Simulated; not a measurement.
Runs of the program on BaTiO3. Symmetry: R3m, No. 160, trigonal system. Conventional cell: a = 5.655 Å, b = 5.655 Å, c = 6.955 Å, α = 90.00°, β = 90.00°, γ = 120.00°. Around Ba (site symmetry 3m) lie 12 O at 2.79 to 2.89 Å. Ti (site symmetry 3m) has 6 O at 1.87 to 2.14 Å as nearest neighbours. O (site symmetry m) is surrounded by 2 Ti at 1.87 to 2.14 Å.

```csv
task,level,cutoff (eV),basis error allowed,gap on the mesh (eV),pressure (GPa),largest force (eV/Å)
band structure,r2SCAN,408,0.002 eV/atom,2.85,1.8,(a)
band structure,LDA,408,0.002 eV/atom,(b),-5.9,0.16
band structure,PBEsol,408,0.002 eV/atom,2.45,-1.2,0.14
single point,PBEsol,441,0.001 eV/atom,2.45,-1.2,0.14
```

Alike in all rows: potentials or basis all-electron LAPW, scalar-relativistic; no spin polarisation; cell as given; k mesh 7 × 7 × 7; smearing fermi-dirac 0.05 eV.

Problem. Fill in the values left out.

Solution. (a) 0.13; (b) 2.41.

Caveats: spin-orbit coupling is left out, which moves the levels of the heavy elements; an odd mesh through Γ misses points on the zone boundary, where band edges often lie (some runs).

A k mesh can miss the band edges, and the runs leave out spin-orbit coupling on Ba.

Not every run made on this cell is shown here.

Wall times with 5 atoms in the input: PBEsol single point, 32 s; PBEsol band structure, 47 s; LDA band structure, 48 s; r2SCAN band structure, 52 s. They ran on 4 threads of Intel Xeon Platinum 8375C (Ice Lake) or Intel Xeon at 2.5 GHz (Skylake/Cascade Lake). This isn't a like-for-like benchmark. The hosts were shared with other jobs. The program was a development build.
